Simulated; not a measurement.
# Rb2CuPbN6O12: gradients before and after relaxing the atoms

Start: a structure deposited in the COD.

Space group Fmmm (No. 69); a = 10.6113, b = 10.8196, c = 10.8296 Å.

| site | Wyckoff | site symmetry | x | y | z |
| --- | --- | --- | --- | --- | --- |
| Rb | 8f | 222 | 0.7500 | 0.7500 | 0.7500 |
| Cu | 4a | mmm | 0.0000 | 0.0000 | 0.0000 |
| Pb | 4b | mmm | 0.5000 | 0.5000 | 0.5000 |
| N5 | 8h | m2m | 0.5000 | 0.2011 | 0.5000 |
| N7 | 8g | 2mm | 0.8056 | 0.5000 | 0.5000 |
| N9 | 8i | mm2 | 0.5000 | 0.5000 | 0.2000 |
| O11 | 16n | .m. | 0.4007 | 0.5000 | 0.2622 |
| O15 | 16m | m.. | 0.5000 | 0.2614 | 0.5975 |
| O19 | 16o | ..m | 0.7450 | 0.5981 | 0.5000 |

One atom of each set is listed; the run and its k-mesh use a cell of 22 atoms with edges of 7.65, 7.58, 7.58 Å.

All values are calculated (DFT, PBE, plane waves and PAW, scalar-relativistic, collinear spin, 420 eV cutoff, Γ-centred 6×6×6 k-points, Fermi–Dirac smearing 0.05 eV), not measured. Start moments as typed (μB): 1 on each Cu, none on the rest.

The largest force at the start is 0.92 eV/Å. Relaxing the ions at fixed cell moves them by 0.026 Å at most (atom 10, N) and 0.015 Å rms. End positions:

Rb (0.7500, 0.7500, 0.7500)
Cu (0.0000, 0.0000, 0.0000)
Pb (0.5000, 0.5000, 0.5000)
N5 (0.5000, 0.2021, 0.5000)
N7 (0.8048, 0.5000, 0.5000)
N9 (0.5000, 0.5000, 0.2024)
O11 (0.3990, 0.5000, 0.2623)
O15 (0.5000, 0.2621, 0.5990)
O19 (0.7444, 0.5992, 0.5000)

```csv
site,moved (Å),first shell before,first shell after,V_zz before (10²¹ V/m²),η before
Rb,0.000,12 O at 3.13–3.17 Å,12 O at 3.12–3.16 Å,0.50,0.30
Cu,0.000,6 N at 2.06–2.18 Å,6 N at 2.07–2.19 Å,7.01,0.16
Pb,0.000,12 O at 2.78–2.81 Å,12 O at 2.79–2.81 Å,4.62,0.09
N5,0.011,"2 O at 1.24 Å, 1 Cu at 2.18 Å","2 O at 1.25 Å, 1 Cu at 2.19 Å",-9.55,0.24
N7,0.008,"2 O at 1.24 Å, 1 Cu at 2.06 Å","2 O at 1.25 Å, 1 Cu at 2.07 Å",-8.71,0.20
N9,0.026,"2 O at 1.25 Å, 1 Cu at 2.17 Å","2 O at 1.25 Å, 1 Cu at 2.19 Å",-9.24,0.23
O11,0.018,1 N at 1.25 Å,1 N at 1.25 Å,-18.48,0.63
O15,0.018,1 N at 1.24 Å,1 N at 1.25 Å,-18.13,0.63
O19,0.013,1 N at 1.24 Å,1 N at 1.25 Å,-18.42,0.64
```

Q: What are V_zz and η after the relaxation?

A: 

```csv
site,V_zz after,η after,change of V_zz
Rb,0.42,0.61,-0.08
Cu,6.82,0.03,-0.19
Pb,4.65,0.16,+0.03
N5,-9.58,0.22,-0.03
N7,-8.72,0.18,-0.01
N9,-9.47,0.21,-0.23
O11,-18.30,0.64,+0.18
O15,-18.19,0.65,-0.06
O19,-18.47,0.66,-0.05
```

The largest change of V_zz is on N9, from -9.24 to -9.47. The whole tensor moves most on O11, by 1.59 along its most changed direction. In per cent, |V_zz| changes by -3 on Cu, +1 on Pb, 0 to +2 on N, -1 to 0 on O (all sites that start above 2). Where |V_zz| stays above 0.1, η moves most on Rb, from 0.30 to 0.61.

With no gap above 0.1 eV, as in a metal, the gradients can converge slowly in k. Spin–orbit coupling is left out, which by the program's warning shifts gradients at and beside heavy atoms such as Pb by some per cent, and by up to a factor of two. Semilocal functionals can leave a metal where correlation in the d or f shell opens a gap in the real compound, and that would change the values at and beside Cu. All moments are parallel here, as the start or the cell imposes; many such compounds order antiparallel, where fields and spin densities carried over to other atoms largely cancel. The magnetic order is the one that the run reached from its start moments, not necessarily the measured one (the real compound may not order at all).

Of two timed runs behind this (inputs of 22 atoms), the shorter took 2.7 min of wall time and the longer 4.8 min, on 4 threads of Arm Neoverse V2. Launch command: `dft run input.yaml --threads 4 --pin off --max-ram 8192MiB --backend cpu --events-out ev --progress --plain --runs-dir out`. The hosts were shared, and the program was a development build.
